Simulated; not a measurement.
The system is LaSb.

```xyz
2
Lattice="0.0000 3.2450 3.2450 3.2450 0.0000 3.2450 3.2450 3.2450 0.0000" Properties=species:S:1:pos:R:3 pbc="T T T"
La    0.0000    0.0000    0.0000
Sb    3.2450    3.2450    3.2450
```

Base run:

```yaml
Program: an electronic-structure code
Functional: PBE
Potentials_or_basis: built-in PAW
Cutoff: "420 eV (not typed: the program's choice for these potentials)"
k_mesh: 7 × 7 × 7
Occupations: gaussian, width 0.05 eV
Spin: no spin polarisation
```

Its results: band gap on the k mesh none (metal or under the smearing width); pressure 1.5 GPa.

**Question.** The run is repeated on the same cell with these changes: functional from PBE to PBEsol. What comes out?

**Answer.** Band gap on the k mesh none (metal or under the smearing width); pressure -0.9 GPa.

PBEsol binds more tightly than PBE, so the same cell stands under less pressure.

Caveats: the PAW data sets come from PBE, with cores solved anew for the run's functional, which leaves a small shift of forces and pressure (some runs).

Wall times with 2 atoms in the input: PBE single point, 1.8 s; PBEsol single point, 2.5 s. They ran on one thread of Intel Xeon at 2.3 GHz. Each time covers all that its run computed. The hosts were shared, and the program was a development build.
